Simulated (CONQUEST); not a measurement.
# ZnSe (Stilleite) under changes of volume

One of the cells (22.757 Å³/atom); the others are scaled copies at fixed shape and fractional positions:

```
CELL_PARAMETERS angstrom
4.00760 0.00000 0.00000
0.00000 4.00760 0.00000
0.00000 0.00000 5.66760
ATOMIC_POSITIONS crystal
Se 0.00000 0.50000 0.25000
Se 0.50000 0.00000 0.75000
Zn 0.00000 0.00000 0.00000
Zn 0.50000 0.50000 0.50000
```

* Program: CONQUEST 1.3
* Functional: PBEsol
* Potentials or basis: PseudoDojo NC PBEsol, DZP, grid of 40 × 40 × 60 points
* k mesh: 7 × 7 × 5
* Occupations: fermi-dirac, width 0.05 eV
* Spin: no spin polarisation

```tsv
volume (Å³/atom)	energy over the lowest point (meV/atom)	pressure (GPa)	gap on the mesh (eV)
21.391	27.62	5.6	1.71
21.846	?	?	?
22.301	5.58	2.3	1.49
22.757	0.94	1.0	1.39
23.212	0.00	-0.3	1.30
23.667	2.40	-1.4	1.21
24.122	7.76	-2.5	1.13
```

Problem. What does the run at 21.846 Å³/atom give?

Solution. Energy over the lowest point 14.25 meV/atom; pressure 3.8 GPa; gap on the mesh 1.60 eV.

Worked out: A Birch-Murnaghan fit of order 3 (a polynomial in V^(-2/3)) to the other rows has its minimum at 23.11 Å³/atom with B0 = V·E''(V) = 61 GPa and B' = 4.4. It gives 14.31 meV/atom at 21.846 Å³/atom, against the run's 14.25, and -dE/dV = 3.9 GPa, against 3.8. A straight line through the other rows of the gap, of slope -4.83 eV per unit of ln V, gives 1.60 eV, against the run's 1.60.

Energies are extrapolated to zero smearing.

Caveats: an odd mesh through Γ misses points on the zone boundary, where band edges often lie; the basis of atomic orbitals isn't converged, which shifts pressures, moduli and gaps; the run breaks the cell's symmetry a little (some runs). Spin-orbit coupling on Se is left out.

Time and hardware: 7 timed runs behind this (PBEsol equation of state) took 26 to 34 s of wall time each (median 33 s), on one thread of Intel Xeon 6975P-C (Granite Rapids). Launch command: `Conquest`. The hosts were shared, so the times are rough.
